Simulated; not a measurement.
# ScAu2: response to biaxial strain in the a-b plane

An exercise on one series of results from a longer session: the logs are not shown, and one member is left open.

Computed with an electronic-structure code (DFT PBEsol, scalar-relativistic, plane waves, PAW, unless a step's input says otherwise).

2 further runs of the same task are left out: 2 set aside as unsound or not needed.

### Starting point

Symmetry: I4/mmm, No. 139, tetragonal system. The conventional cell has a = 3.511 Å, b = 3.511 Å, c = 8.682 Å, α = 90.00°, β = 90.00°, γ = 90.00°. Around Sc (site symmetry 4/mmm) lie 10 Au at 2.86 to 2.92 Å. Around Au (site symmetry 4mm) lie 5 Au at 2.84 to 2.90 Å and 5 Sc at 2.86 to 2.92 Å.

Coordinates:

```cif
data_structure
_symmetry_space_group_name_H-M 'P 1'
_symmetry_Int_Tables_number 1
_cell_length_a 3.5111
_cell_length_b 3.5111
_cell_length_c 8.6820
_cell_angle_alpha 90.000
_cell_angle_beta 90.000
_cell_angle_gamma 90.000
_cell_volume 107.03
loop_
_atom_site_label
_atom_site_type_symbol
_atom_site_fract_x
_atom_site_fract_y
_atom_site_fract_z
_atom_site_occupancy
Sc1 Sc 0.00000 0.00000 0.00000 1
Sc2 Sc 0.50000 0.50000 0.50000 1
Au1 Au 0.50000 0.50000 0.16369 1
Au2 Au 0.00000 0.00000 0.33631 1
Au3 Au 0.00000 0.00000 0.66369 1
Au4 Au 0.50000 0.50000 0.83631 1
```

It goes back to an entry of the Materials Project, which need not be the stable form.

The unstrained cell was computed beforehand with the same settings: E(σ→0) = -56256.2570 eV for 6 atoms, gap none (metal).

Set-up of the first run:

input.yaml reads:

```yaml
crystal:
  lattice:
    - [3.476037778, 0.0, 0.0]
    - [0.0, 3.476037778, 0.0]
    - [0.0, 0.0, 8.7340425848]
  atoms:
    - { symbol: Sc, position: [0.0, 0.0, 0.0] }
    - { symbol: Sc, position: [0.5, 0.5, 0.5] }
    - { symbol: Au, position: [0.5, 0.5, 0.1636928865] }
    - { symbol: Au, position: [0.0, 0.0, 0.3363071135] }
    - { symbol: Au, position: [0.0, 0.0, 0.6636928865] }
    - { symbol: Au, position: [0.5, 0.5, 0.8363071135] }
basis:
  ecutwfc: 420
kpoints:
  mp_grid: { grid: [10, 10, 4] }
hamiltonian:
  xc: pbesol
scf:
  occupations: { method: gaussian, width: 0.1 }
output:
  forces: true
  stress: true
  eigenvalues: true
relax:
  adjacent_minimum: "off"
  f_tol: 0.008
  max_steps: 40
  cell: { stress_tol: 0.05, fix: [a, b, gamma] }
```

Steps of the session up to this table: Strain -1.0 %; The cell strained by +1.0 %; Strain -2.0 %; The cell strained by +2.0 %; At -3.0 %; The cell strained by +3.0 %.

One of the session's tables, all rows but one given; the rest of the session is left out.

Lengths are those of the vectors of the cell that was run; stresses in GPa:

```
strain (%)  ΔE (meV/atom)  a (Å)  b (Å)  c (Å)
      -3.0           22.1  3.406  3.406  8.930
      -2.0              ?      ?      ?      ?
      -1.0            2.5  3.476  3.476  8.752
      +0.0            0.0  3.511  3.511  8.682
      +1.0            2.2  3.546  3.546  8.614
      +2.0            9.0  3.581  3.581  8.558
      +3.0           20.3  3.616  3.616  8.508
```

Estimate the missing values for strain (%) = -2.0.

Worked estimate for «ΔE (meV/atom)». A straight line through the neighbours (-3.0, 22.1) and (-1.0, 2.5) gives 22.1 + (2.5 − 22.1) × (-2.0 + 3.0) / (-1.0 + 3.0) = 12.3; a parabola fitted to 3 rows on both sides gives 9.9.

As computed: ΔE (meV/atom): 9.9; a (Å): 3.441; b (Å): 3.441; c (Å): 8.837. In «ΔE (meV/atom)» the line misses by +2.4 and the parabola by 0.0.

ΔE is over the unstrained cell. Stress in GPa, positive in compression, on the Cartesian axes of the input. 

Wall times: PBEsol single point (6 atoms), 19 s; PBEsol cell relaxation (7 runs, 3 to 6 atoms), 92 s to 2.8 min each. They ran on one thread (processor not recorded). Each time covers all that its run computed. The program was a development build.
